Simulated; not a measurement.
# Zone-centre phonons of MnHg at 15 GPa: input and output

Theory: DFT PBEsol, scalar-relativistic, plane waves, PAW.

Launched with:
```bash
dft run input.yaml --threads 1 --pin off --max-ram 3072MiB --backend cpu --events-out ev --progress --plain --runs-dir out
```

Input (bare energies are in eV):
```yaml
crystal:
  lattice:
    - [3.1116315651, 0.0, 0.0]
    - [0.0, 3.1116315651, 0.0]
    - [0.0, 0.0, 3.1117437535]
  atoms:
    - { symbol: Mn, position: [0.5, 0.5, 0.5], spin: 3.61 }
    - { symbol: Hg, position: [0.0, 0.0, 0.0] }
basis:
  ecutwfc: 420
kpoints:
  mp_grid: { grid: [14, 14, 14] }
hamiltonian:
  xc: pbesol
scf:
  occupations: { method: gaussian, width: 0.2 }
output:
  eigenvalues: true
  populations: true
magnetization:
  spin_polarized: true
phonons:
  method: dfpt
  eigenvectors: true
```

Results section of the output:
```
--- Phonons (Γ-DFPT): 4 representative perturbations + reference, on 512 of 2744 k-points (Σ response iterations 12) ---
  k mesh reduced under 8 symmetry operations, with k and −k counted as one. Each operation leaves every solved displacement unchanged or reverses it
  ASR residual: 2.290e-5 → 0.000e0 eV/Å²; symmetrization residual: 6.115e-6 eV/Å²
  ASR residual per site (eV/Å²): 2.29e-5 3.33e-6
  Γ frequencies (cm⁻¹): 0.00 0.00 0.00 205.66 205.66 205.67
  non-analytic LO–TO correction: not included (Born effective charges unavailable; polar crystals: no LO–TO splitting at Γ)
--- Löwdin populations: 2 sites ---
  site symbol q [e]    m [muB]
     0     Mn     15.0114     3.4502
     1     Hg     19.2217     0.0102
  spilling = 0.021911 (of n_electrons = 35.000000)
```

It took 5.4 min on 1 thread of Arm Neoverse V2, with other jobs on the host, peak memory 1.7 GiB.

In a metal, frequencies and elastic constants depend on the k mesh and the smearing, soft modes and shear constants most. Spin–orbit coupling is left out, which matters for heavy elements. Other phases may be more stable at this pressure.